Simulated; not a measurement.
Geometry optimisation: input, command and trajectory.

```yaml
crystal:
  lattice:
    - [3.27, 0.0, 0.0]
    - [0.0, 3.27, 0.0]
    - [0.0, 0.0, 3.27]
  atoms:
    - { symbol: Sc, position: [0.5, 0.5, 0.5] }
    - { symbol: Pt, position: [0.0, 0.0, 0.0] }
basis:
  ecutwfc: 500
kpoints:
  mp_grid: { grid: [14, 14, 14] }
hamiltonian:
  xc: r2scan
scf:
  occupations: { method: gaussian, width: 0.1 }
output:
  forces: true
  stress: true
  eigenvalues: true
relax:
  adjacent_minimum: "off"
  f_tol: 0.005
  max_steps: 80
  cell: { stress_tol: 0.05 }
```

```bash
dft run input.yaml --threads 1 --pin off --max-ram 2560MiB --backend cpu --events-out ev --progress --plain --runs-dir out
```

Computed with DFT r2SCAN, scalar-relativistic, plane waves, PAW.

Of 5 frames 5 are shown, positions in Å and forces in eV/Å; the SCF threshold varies from step to step. Steps run on the plane waves of an earlier cell, with a Pulay correction in the pressure. The basis is chosen afresh for the last frame, the zero of the energies, and at times for earlier ones too; energy and pressure step there, also at an unchanged geometry. The mark taken_back stands on steps that the optimiser undid.

```xyz
2
Lattice="3.2700 0.0000 0.0000 0.0000 3.2700 0.0000 0.0000 0.0000 3.2700" Properties=species:S:1:pos:R:3:forces:R:3 pbc="T T T" step=1 free_energy_over_end_meV_per_atom=1.47 pressure_GPa=2.05
Sc    1.6350    1.6350    1.6350    0.0000    0.0000    0.0000
Pt    0.0000    0.0000    0.0000    0.0000    0.0000    0.0000
2
Lattice="3.3126 0.0000 0.0000 0.0000 3.3126 0.0000 0.0000 0.0000 3.3126" Properties=species:S:1:pos:R:3:forces:R:3 pbc="T T T" step=2 free_energy_over_end_meV_per_atom=5.79 pressure_GPa=-3.67 taken_back
Sc    1.6563    1.6563    1.6563    0.0000    0.0000    0.0000
Pt    0.0000    0.0000    0.0000    0.0000    0.0000    0.0000
2
Lattice="3.2850 0.0000 0.0000 0.0000 3.2850 0.0000 0.0000 0.0000 3.2850" Properties=species:S:1:pos:R:3:forces:R:3 pbc="T T T" step=3 free_energy_over_end_meV_per_atom=0.15 pressure_GPa=-0.09
Sc    1.6425    1.6425    1.6425    0.0000    0.0000    0.0000
Pt    0.0000    0.0000    0.0000    0.0000    0.0000    0.0000
2
Lattice="3.2844 0.0000 0.0000 0.0000 3.2844 0.0000 0.0000 0.0000 3.2844" Properties=species:S:1:pos:R:3:forces:R:3 pbc="T T T" step=4 free_energy_over_end_meV_per_atom=0.14 pressure_GPa=0.00
Sc    1.6422    1.6422    1.6422    0.0000    0.0000    0.0000
Pt    0.0000    0.0000    0.0000    0.0000    0.0000    0.0000
2
Lattice="3.2844 0.0000 0.0000 0.0000 3.2844 0.0000 0.0000 0.0000 3.2844" Properties=species:S:1:pos:R:3:forces:R:3 pbc="T T T" step=5 free_energy_over_end_meV_per_atom=0.00 pressure_GPa=0.00
Sc    1.6422    1.6422    1.6422    0.0000    0.0000    0.0000
Pt    0.0000    0.0000    0.0000    0.0000    0.0000    0.0000
```

The run took 38 s on 1 thread of Arm Neoverse V2 (shared host), peak memory 0.45 GiB.

Spin–orbit coupling is left out, which can shift energies with elements as heavy as these.